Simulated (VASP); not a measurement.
Na3P:

```xyz
8
Lattice="4.9800 0.0000 0.0000 -2.4900 4.3128 0.0000 0.0000 0.0000 8.7970" Properties=species:S:1:pos:R:3 pbc="T T T"
P     2.4900    1.4376    6.5978
P     0.0000    2.8752    2.1993
Na    2.4900    1.4376    3.6683
Na    0.0000    2.8752    8.0668
Na    2.4900    1.4376    0.7302
Na    0.0000    2.8752    5.1287
Na    0.0000    0.0000    6.5978
Na    0.0000    0.0000    2.1993
```

| Property | Result |
| --- | --- |
| Program | VASP 6.6.1 |
| Task | single point |
| Functional | PBE |
| Potentials or basis | VASP PAW PBE potentials, release 64 (P, Na_pv) |
| Cutoff | 520 eV |
| k mesh | 6 × 6 × 3 |
| Occupations | fermi-dirac, width 0.05 eV |
| Spin | no spin polarisation |

On this cell: pressure 0.0 GPa; largest force 0.121 eV/Å; band gap on the k mesh 0.45 eV, direct.

The same run follows on a disturbed copy (atoms moved at random, drawn with an rms of 0.05 Å):

```
CELL_PARAMETERS angstrom
4.98000 0.00000 0.00000
-2.49000 4.31281 0.00000
0.00000 0.00000 8.79700
ATOMIC_POSITIONS crystal
P 0.66143 0.33308 0.74978
P 0.34369 0.67044 0.24535
Na 0.66186 0.33549 0.41643
Na 0.33396 0.67167 0.91722
Na 0.66376 0.32797 0.09326
Na 0.32380 0.66592 0.58360
Na 0.99524 0.00507 0.74727
Na 0.00632 0.00553 0.24946
```

Question: What does the disturbed cell give?

Answer: The energy moves by +4.2 meV/atom; pressure 0.0 GPa; largest force 0.390 eV/Å; band gap on the k mesh 0.44 eV, direct.

Forces on the atoms (eV/Å):
```
P   -0.015  0.042  0.010
P   -0.089 -0.003  0.176
Na   0.023  0.007  0.235
Na   0.001 -0.023  0.082
Na   0.020  0.062 -0.385
Na   0.030  0.023 -0.150
Na   0.027 -0.058  0.035
Na   0.001 -0.051 -0.003
```

Stress tensor (GPa, compression positive):
```
-0.16  0.12  0.00
 0.12 -0.28  0.04
 0.00  0.04  0.50
```

Time and hardware: of two timed runs behind this (PBE single point; inputs of 8 atoms), the shorter took 3.5 min of wall time and the longer 10 min, on one MPI rank of AMD EPYC 7R43 (Zen 3). Launch command: `mpirun -np 1 vasp_std > vasp.out`. The hosts were shared with other jobs.
